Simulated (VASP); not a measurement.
Set up this calculation in VASP 6.6.1, as an ASE script.

* Task: single point
* Functional: PBE
* Potentials or basis: VASP PAW PBE potentials, release 64 (Sn_d, S)
* Cutoff: 520 eV
* k mesh: 8 × 8 × 8
* Occupations: gaussian, width 0.02 eV
* Spin: no spin polarisation
* Further INCAR settings: ALGO = Normal; EDIFF = 1.00e-06

The structure of SnS lies in POSCAR:

```
SnS
1.0
    0.0000000000      2.9000000000      2.9000000000
    2.9000000000      0.0000000000      2.9000000000
    2.9000000000      2.9000000000      0.0000000000
Sn S
1 1
Direct
    0.5000000000      0.5000000000      0.5000000000
    0.0000000000      0.0000000000      0.0000000000
```

Measurements of this composition are mostly on another form, of space group No. 62.

These files were run (other wordings do the same):

run.py

```python
from ase.calculators.vasp import Vasp
from ase.dft.bandgap import bandgap
from ase.io import read

atoms = read('POSCAR')
calc = Vasp(
    directory='calc',
    xc='pbe',
    pp='PBE',
    setups='recommended',
    prec='Accurate',
    encut=520,
    ediff=1e-06,
    ismear=0,
    sigma=0.02,
    lreal=False,
    lasph=True,
    nelm=60,
    algo='Normal',
    isif=2,
    lwave=False,
    lcharg=True,
    lelf=True,
    lvhar=True,
    kpts=[8, 8, 8],
    gamma=True,
)
atoms.calc = calc

print('energy (eV):', atoms.get_potential_energy())
print('free energy (eV):', atoms.get_potential_energy(force_consistent=True))
print('forces (eV/A):')
print(atoms.get_forces())
print('stress (eV/A^3, Voigt):', atoms.get_stress())
print('Fermi level (eV):', calc.get_fermi_level())
gap, top, bottom = bandgap(calc)
print('band gap (eV):', gap, 'from (spin, k, band)', top, 'to', bottom)
```

Potentials or basis: VASP PAW PBE potentials, release 64 (Sn_d, S).

Command:

```sh
$ python run.py
```

Results of the run:

- Pressure: 1.2 GPa
- Band gap on the k mesh: 0.63 eV, direct

Caveat: spin-orbit coupling is left out, which moves the levels of the heavy elements.

Run time: 8.7 s on 1 thread of Intel(R) Xeon(R) 6975P-C (Granite Rapids) (shared host), peak memory 0.18 GiB.
